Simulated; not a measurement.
**TaRu: the effect of functional**

TaRu:

```xyz
2
Lattice="2.9907 0.0000 0.0000 0.0000 2.9907 0.0000 0.0000 0.0000 3.3198" Properties=species:S:1:pos:R:3 pbc="T T T"
Ta    1.4953    1.4953    1.6599
Ru    0.0000    0.0000    0.0000
```

The cell isn't the ideal one: volume scaled by 0.94.

Alike in all runs:

| Item | Value |
| --- | --- |
| Program | unnamed code |
| Task | single point |
| Potentials or basis | built-in PAW |
| k mesh | 9 × 9 × 8 |
| Occupations | fermi-dirac, width 0.05 eV |
| Spin | no spin polarisation |

Problem. One run gave: pressure 6.7 GPa. Which functional did it use?
A. PBEsol
B. LDA
C. r2SCAN

Solution. B.

```tsv
functional	cutoff	pressure (GPa)
LDA	420 eV (not typed: the program's choice for these potentials)	6.7
PBEsol	420 eV (not typed: the program's choice for these potentials)	12.8
r2SCAN	500 eV (not typed: the program's choice for these potentials)	17.4
```

Caveats: the PAW data sets come from PBE, with cores solved anew for the run's functional, which leaves a small shift of forces and pressure.

Wall-clock times with 2 atoms in the input: LDA single point, 6.8 s; PBEsol single point, 7.4 s; r2SCAN single point, 16 s. They ran on 2 threads of Intel Xeon at 2.5 GHz (Skylake/Cascade Lake). Each time covers all that its run computed. The hosts were shared, so the times are rough. The program was a development build.
